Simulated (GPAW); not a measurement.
# YS in GPAW: convergence with bands over the usual count

Crystal: YS.

```xyz
2
Lattice="0.0000 2.7437 2.7437 2.7437 0.0000 2.7437 2.7437 2.7437 0.0000" Properties=species:S:1:pos:R:3 pbc="T T T"
Y     2.7437    2.7437    2.7437
S     0.0000    0.0000    0.0000
```

* Program: GPAW 26.7.0
* Task: convergence study
* Functional: RPBE
* Potentials or basis: the program's PAW data sets (release 1.2.1) made for this functional
* Cutoff: 600 eV
* Basis: pw
* k mesh: 8 × 8 × 8
* Occupations: fermi-dirac, width 0.05 eV
* Spin: no spin polarisation

These are the settings of the first run; the series varies bands over the usual count, with any setting tied to it.

Hardware: 1 thread of Intel(R) Xeon(R) Platinum 8375C CPU @ 2.90GHz (Ice Lake), on a shared host.

```
bands over the usual count  energy less the tightest run, at zero smearing (meV/atom)  SCF cycles  CPU time (s)  peak memory (GiB)
                      0.72                                                       0.00           9            11               0.16
                       0.8                                                       0.00           9            11               0.16
                       0.9                                                       0.00           9            12               0.16
                         1                                                       0.00           9            14               0.16
                       1.3                                                       0.00           9            16               0.17
                       1.7                                                       0.00           9            19               0.17
                       2.5                                                       0.00           9            25               0.18
```

Against the tightest run, the energy stays within 1 meV/atom from 0.72 on. The tightest run that finished is the yardstick and may itself not be fully converged.
